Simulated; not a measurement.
## MnBr2: the effect of functional

MnBr2:

```
Br Mn
1.0
     3.74202    0.00000    0.00000
    -1.87101    3.24068    0.00000
     0.00000    0.00000    6.06364
Br Mn
2 1
Direct
  0.66667 0.33333 0.75000
  0.33333 0.66667 0.25000
  0.00000 0.00000 0.00000
```

The cell isn't the ideal one: volume scaled by 0.94.

Alike in all runs:

* Program: an electronic-structure code
* Task: single point
* Potentials or basis: built-in PAW
* k mesh: 8 × 8 × 5
* Occupations: fermi-dirac, width 0.05 eV
* Spin: collinear spin, ferromagnetic start
* Starting moments: [0.0, 0.0, 4.0] μB

```tsv
functional	cutoff	gap on the mesh (eV)	pressure (GPa)	largest force (eV/Å)
LDA	420 eV (not typed: the program's choice for these potentials)	0.86	-0.9	0.21
PBEsol	420 eV (not typed: the program's choice for these potentials)	?	?	?
r2SCAN	500 eV (not typed: the program's choice for these potentials)	2.26	4.0	0.14
```

Q: What does the run with functional PBEsol give?

A: gap on the mesh 1.11 eV; pressure 1.5 GPa; largest force 0.05 eV/Å.

Caveats: odd divisions of the mesh miss points on the zone boundary, where band edges often lie, so the gap on the mesh can be too wide; the cell's inner coordinates are idealised or old, which leaves forces on the atoms; the PAW data sets come from PBE, with cores solved anew for the run's functional, which leaves a small shift of forces and pressure; this functional lacks dispersion, which binds the layers, so the pressure and a relaxed spacing across them are unreliable (some runs); the magnetic or orbital state may not be the lowest (some runs).

A k mesh can miss the band edges.

Wall time of the runs with 3 atoms in the input: r2SCAN single point, 5.5 s on 2 threads of AMD EPYC 9R45 (Zen 5); PBEsol single point, 8.4 s on 2 threads of AMD EPYC 7R43 (Zen 3); LDA single point, 8.6 s on 2 threads of AMD EPYC 7R43 (Zen 3). Launch command: `dft run input.yaml --threads 2 --pin off --max-ram 5632MiB --backend cpu --events-out ev --progress --plain --runs-dir out`. This isn't a like-for-like benchmark. The hosts were shared with other jobs. The program was a development build.
